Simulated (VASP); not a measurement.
A run of VASP 6.6.1 is set up as follows.

Contents of INCAR:

```
  PREC = Accurate
  ENCUT = 520
  EDIFF = 1E-6
  ISMEAR = 0
  SIGMA = 0.1
  LREAL = F
  LASPH = T
  NELM = 100
  ALGO = Fast
  ISIF = 2
  LWAVE = F
  LCHARG = F
  LDIPOL = T
  IDIPOL = 3
  DIPOL = 0.5 0.5 0.498
  GGA = PS
  NBANDS = 40
```

The input KPOINTS:

```
Automatic mesh
0
Gamma
  8 8 1
```

File POSCAR:

```
Zr5B
1.0
    3.5210548567      0.0000000000      0.0000000000
    0.0000000000      3.5210548567      0.0000000000
    0.0000000000      0.0000000000     26.0421097133
Zr B
5 1
Direct
    0.5000000000      0.5000000000      0.3263944471
    0.0000000000      0.0000000000      0.3939975502
    0.5000000000      0.5000000000      0.4617028243
    0.0000000000      0.0000000000      0.5271921886
    0.5000000000      0.5000000000      0.5962092971
    0.5000000000      0.5000000000      0.6844140709
```

Potentials or basis: VASP PAW PBE potentials, release 64 (Zr_sv, B).

Run with:

```sh
$ cat potpaw_PBE.64/Zr_sv/POTCAR potpaw_PBE.64/B/POTCAR > POTCAR
$ mpirun -np 1 vasp_std > vasp.out
```

(1) Predict the largest force.

(2) What does it give for the band gap on the k mesh?

## Answers

(1) 0.321 eV/Å.

(2) none (metal or under the smearing width).

Caveat: the PAW data sets were made with another functional, which shifts forces and pressure a little.

Timing: the PBEsol single point behind this (6 atoms in its input) took 16 min of wall time on one MPI rank of AMD EPYC 7R43 (Zen 3). The host was shared with other jobs.
